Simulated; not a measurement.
TaS2:

```
Ta S
1.0
     3.33852    0.00000    0.00000
    -1.66926    2.89124    0.00000
     0.00000    0.00000   12.55107
Ta S
2 4
Direct
  0.00000 0.00000 0.75000
  0.00000 0.00000 0.25000
  0.33333 0.66667 0.37347
  0.66667 0.33333 0.87347
  0.66667 0.33333 0.62653
  0.33333 0.66667 0.12653
```

The cell is a database's computed one.

* Program: an electronic-structure code
* Task: relaxation of cell and atoms
* Functional: RPBE
* Dispersion: D4
* Potentials or basis: built-in PAW
* Cutoff: 420 eV (not typed: the program's choice for these potentials)
* k mesh: 9 × 9 × 3
* Occupations: fermi-dirac, width 0.05 eV
* Spin: no spin polarisation

At the start: volume 20.19 Å³/atom.

Q: How do energy, volume and symmetry change on relaxing?

A: It ends after 7 steps and the volume is 18.21 Å³/atom (-9.8 %); space group P6_3/mmc (No. 194, to 0.05 Å).

Step by step:
```
step  energy change (eV)  largest force (eV/Å)  volume (Å³)
   1              0.0000                0.2894       121.15
   2             -0.0815                0.0282       115.89
   3             -0.1162                0.0487       112.38
   4             -0.1288                0.0486       108.08
   5             -0.1314                0.0137       109.05
   6             -0.1315                0.0001       109.27
   7             -0.1301                0.0003       109.27
```

Final structure:
```cif
data_structure
_symmetry_space_group_name_H-M 'P 1'
_symmetry_Int_Tables_number 1
_cell_length_a 3.2959
_cell_length_b 3.2959
_cell_length_c 11.6149
_cell_angle_alpha 90.000
_cell_angle_beta 90.000
_cell_angle_gamma 120.000
_cell_volume 109.27
loop_
_atom_site_label
_atom_site_type_symbol
_atom_site_fract_x
_atom_site_fract_y
_atom_site_fract_z
_atom_site_occupancy
Ta1 Ta 0.00000 0.00000 0.75000 1
Ta2 Ta 0.00000 0.00000 0.25000 1
S1 S 0.33333 0.66667 0.38527 1
S2 S 0.66667 0.33333 0.88527 1
S3 S 0.66667 0.33333 0.61473 1
S4 S 0.33333 0.66667 0.11473 1
```

Caveat: the plane-wave basis is chosen anew once the cell has moved, so the energies of steps on either side of that aren't comparable; the PAW data sets come from PBE, with cores solved anew for the run's functional, which leaves a small shift of forces and pressure.

Timing: the RPBE+D4 cell relaxation behind this (6 atoms in its input) took 40 s (wall time) on 2 threads of Intel Xeon at 2.5 GHz (Skylake/Cascade Lake), with a peak memory of 0.47 GiB. Launch command: `dft run input.yaml --threads 2 --pin off --max-ram 5632MiB --backend cpu --events-out ev --progress --plain --runs-dir out`. The host was shared with other jobs. The program was a development build.
